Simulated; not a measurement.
**Kick test of a cell of SiP2**

It was relaxed at this level from a cell as deposited in COD.

These are results of an electronic-structure code, DFT PBE, scalar-relativistic, plane waves, PAW, not measurements. Cutoff 420 eV; k points 8×8×8 on the computed 12-atom cell (Γ-centred); Gaussian smearing, width 0.10 eV; no spin polarisation.

The cell below (12 atoms, space group Pa-3 (No. 205)) is relaxed within its symmetry.

```
Si P
1.0
     5.74319    0.00000    0.00000
     0.00000    5.74319    0.00000
     0.00000    0.00000    5.74319
Si P
4 8
Cartesian
  0.0000 0.0000 0.0000
  2.8716 0.0000 2.8716
  2.8716 2.8716 0.0000
  0.0000 2.8716 2.8716
  2.2448 2.2448 2.2448
  0.6268 3.4984 5.1164
  5.1164 0.6268 3.4984
  3.4984 5.1164 0.6268
  3.4984 3.4984 3.4984
  5.1164 2.2448 0.6268
  0.6268 5.1164 2.2448
  2.2448 0.6268 5.1164
```

For the test it was strained at random (σ = 1.5 % a component), the atoms were moved at random (σ = 0.05 Å), and all was relaxed again on a coarse 4×4×4 mesh (in the run’s order of axes) with 0.20 eV smearing, with no symmetry imposed.

Question: Is the structure stable against such a distortion?

Answer: It returns, within 1 meV/atom of the unmoved cell on that mesh and with the same symmetry when read at 0.1 Å. So it is stable against the distortions that fit this cell and that this random move excites. Modes that don't fit the cell aren't tested.

Wall-clock times with 12 atoms in the input, where recorded: PBE single point, 2.7 s; PBE cell relaxation (2 runs), 39 to 60 s each. They ran on one thread of Intel Xeon 6975P-C (Granite Rapids). The times give a sense of scale, and aren't a controlled comparison. The hosts were shared, so the times are rough. The program was a development build.
